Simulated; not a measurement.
InRh:

```
In Rh
1.0
     3.19600    0.00000    0.00000
     0.00000    3.19600    0.00000
     0.00000    0.00000    3.19600
In Rh
1 1
Direct
  0.50000 0.50000 0.50000
  0.00000 0.00000 0.00000
```

Program: an electronic-structure code. Alike in all runs: task band structure; potentials or basis all-electron LAPW, scalar-relativistic; no spin polarisation; cell as given; k mesh 8 × 8 × 8; cutoff (eV) 263; smearing fermi-dirac 0.05 eV; basis error allowed 0.001 eV/atom.

Order these runs on this cell by their pressure, lowest first.
A. level PBEsol
B. level LDA
C. level PBE

B (-5.8 GPa), A (-1.1 GPa), C (6.3 GPa).

Time and hardware: 3 timed runs behind this (inputs of 2 atoms) needed 14 to 22 s of wall time each, on one thread of Intel Xeon at 2.7 GHz. The hosts were shared with other jobs. The program was a development build.
